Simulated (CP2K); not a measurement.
Sr3SnO under changes of volume

One of the cells (26.844 Å³/atom); the others are scaled copies at fixed shape and fractional positions:

```
Sn Sr O
1.0
     5.12000    0.00000    0.00000
     0.00000    5.12000    0.00000
     0.00000    0.00000    5.12000
Sn Sr O
1 3 1
Direct
  0.00000 0.00000 0.00000
  0.50000 0.50000 0.00000
  0.50000 0.00000 0.50000
  0.00000 0.50000 0.50000
  0.50000 0.50000 0.50000
```

```yaml
Program: CP2K 2026.2
Functional: PBEsol
Potentials_or_basis: POTENTIAL_UZH Sn GTH-PBE-q4, Sr GTH-PBE-q10, O GTH-PBE-q6; TZVP-MOLOPT-PBE-GTH basis
Density_cutoff: 8163 eV
k_mesh: 5 × 5 × 5
Occupations: fermi-dirac, width 0.05 eV
Spin: no spin polarisation
```

| volume (Å³/atom) | energy over the lowest point (meV/atom) | pressure (GPa) |
| --- | --- | --- |
| 25.233 | 19.86 | 3.8 |
| 25.770 | 9.30 | 2.5 |
| 26.307 | 2.82 | 1.4 |
| 26.844 | 0.00 | 0.3 |
| 27.380 | 0.47 | -0.6 |
| 27.917 | ? | ? |
| 28.454 | 9.26 | -2.2 |

Problem. What does the run at 27.917 Å³/atom give?

Solution. Energy over the lowest point 3.21 meV/atom; pressure -1.4 GPa.

Worked out: A Birch-Murnaghan fit of order 3 (a polynomial in V^(-2/3)) to the other rows has its minimum at 27.04 Å³/atom with B0 = V·E''(V) = 46 GPa and B' = 5.7. It gives 3.63 meV/atom at 27.917 Å³/atom, against the run's 3.21, and -dE/dV = -1.3 GPa, against -1.4.

Energies are extrapolated to zero smearing.

Caveats: the potentials were made for another functional, which shifts forces and pressure; the basis of atomic orbitals isn't converged, which shifts pressures, moduli and gaps.

Cost: 7 timed runs behind this (PBEsol single point; inputs of 5 atoms) needed 24 to 60 s of wall time each (median 35 s), on 2 threads of Intel Xeon Platinum 8259CL (Skylake/Cascade Lake). Launch command: `OMP_NUM_THREADS=2 cp2k.psmp -i sr3sno_eos.inp -o sr3sno_eos.out`. The hosts were shared, so the times are rough.
